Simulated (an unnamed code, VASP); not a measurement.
Two plane-wave programs on HgSe

The input INCAR:

```
SYSTEM = HgSe
PREC = Accurate ; ENCUT = 580
EDIFF = 1E-6 ; ISMEAR = -1
SIGMA = 0.05 ; LREAL = .FALSE.
LASPH = .TRUE. ; NELM = 60
ALGO = Normal ; ISIF = 3
LWAVE = .FALSE. ; LCHARG = .FALSE.
GGA = PE ; IBRION = 2
NSW = 40 ; EDIFFG = -0.01
```

The input KPOINTS:

```
Automatic mesh
0
G
  8 8 8
  0 0 0
```

The input POSCAR:

```
HgSe
1.0
    0.0000000000      3.0390000000      3.0390000000
    3.0390000000      0.0000000000      3.0390000000
    3.0390000000      3.0390000000      0.0000000000
Hg Se
1 1
Direct
    0.0000000000      0.0000000000      0.0000000000
    0.7500000000      0.7500000000      0.7500000000
```

The input input.yaml:

```yaml
crystal:
  lattice:
    - [0.0, 3.039, 3.039]
    - [3.039, 0.0, 3.039]
    - [3.039, 3.039, 0.0]
  atoms:
    - { symbol: Hg, position: [0.0, 0.0, 0.0] }
    - { symbol: Se, position: [0.75, 0.75, 0.75] }
hamiltonian:
  xc: pbe
  pseudopotentials: { kind: paw }
kpoints:
  mp_grid: { grid: [8, 8, 8] }
scf:
  occupations: { method: fermi_dirac, width: 0.05 }
output:
  forces: true
  stress: true
relax:
  f_tol: 0.01
  max_steps: 40
  cell: { stress_tol: 0.05 }
```

Alike in both runs: task relaxation of cell and atoms; functional PBE; k mesh 8 × 8 × 8; occupations fermi-dirac, width 0.05 eV; no spin polarisation.

|  | VASP | unnamed code |
| --- | --- | --- |
| version | VASP 6.6.1 | unnamed code |
| potentials or method | VASP PAW PBE potentials, release 54 (Hg, Se) | unnamed-code PAW |
| plane-wave cutoff (eV) | 580 | 420 |
| valence electrons in the cell | 18 | 36 |

```tsv
	VASP	unnamed code	unnamed code less VASP
relaxed volume (Å³/atom)	30.79	30.67	-0.119
relaxed cell length with the largest relative difference (Å)	4.433	4.427	-0.0057
energy change over the relaxation (meV/atom)	-39	-35	+4.2
```

The two sets of potentials don't hold the same shells in valence.

Caveats: the plane-wave basis is chosen anew once the cell has moved, so the energies of steps on either side of that aren't comparable (unnamed code). The runs have no spin-orbit coupling, so splittings on Hg are missing. PBE usually gives volumes a little too large and moduli too small. Zero-point motion and thermal expansion aren't in these numbers.

Time and hardware:

|  | VASP | unnamed code |
| --- | --- | --- |
| wall time | not given | 18 s |
| run on | 1 core | 2 threads |
| processor | Intel Xeon 6975P-C (Granite Rapids) | Intel Xeon at 2.5 GHz (Skylake/Cascade Lake) |
| launch command | `mpirun -np 1 vasp_std > vasp.out` | `dft run input.yaml --threads 2 --pin off --max-ram 5632MiB --backend cpu --events-out ev --progress --plain --runs-dir out` |

Each time is that of a single run on a shared host, so it is rough. The unnamed code's time covers its whole relaxation, of 5 steps. The unnamed code was a development build.
